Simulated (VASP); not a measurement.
Wanted: the native input for a VASP 6.6.1 run.

| Property | Result |
| --- | --- |
| Task | single point |
| Functional | PBE |
| Potentials or basis | VASP PAW PBE potentials, release 64 (Ir, Sn_d) |
| Cutoff | 520 eV |
| k mesh | 7 × 7 × 7 |
| Occupations | gaussian, width 0.011 eV |
| Spin | no spin polarisation |
| Further INCAR settings | ALGO = Normal; EDIFF = 1e-06 |

The structure of Sn2Ir lies in POSCAR:

```
Sn2Ir
1.0
    0.0000000000      3.1690000000      3.1690000000
    3.1690000000      0.0000000000      3.1690000000
    3.1690000000      3.1690000000      0.0000000000
Ir Sn
1 2
Direct
    0.0000000000      0.0000000000      0.0000000000
    0.7500000000      0.7500000000      0.7500000000
    0.2500000000      0.2500000000      0.2500000000
```

One way to write it, as run:

INCAR

```
PREC     = Accurate       # precision mode
ENCUT    = 520            # plane-wave cutoff, eV
EDIFF    = 1E-6           # SCF threshold, eV
ISMEAR   = 0              # smearing method
SIGMA    = 0.011          # smearing width, eV
LREAL    = False          # projectors in reciprocal space
LASPH    = True           # aspherical terms in the spheres
NELM     = 60             # most SCF steps
ALGO     = Normal         # electronic algorithm
ISIF     = 2              # what is computed and relaxed
LWAVE    = False          # write WAVECAR
LCHARG   = False          # write CHGCAR
GGA      = PE             # functional
```

KPOINTS

```
regular mesh
0
Gamma
  7 7 7
```

Potentials or basis: VASP PAW PBE potentials, release 64 (Ir, Sn_d).

Launch:

```console
$ cat potpaw_PBE.64/Ir/POTCAR potpaw_PBE.64/Sn_d/POTCAR > POTCAR
$ mpirun -np 1 vasp_std > vasp.out
```

Results of the run:

| Quantity | Value |
| --- | --- |
| Pressure | 5.2 GPa |
| Band gap on the k mesh | none (metal or under the smearing width) |

Wall time 14 s on 1 thread of Intel(R) Xeon(R) 6975P-C (Granite Rapids), on a shared host, peak memory 0.2 GiB.
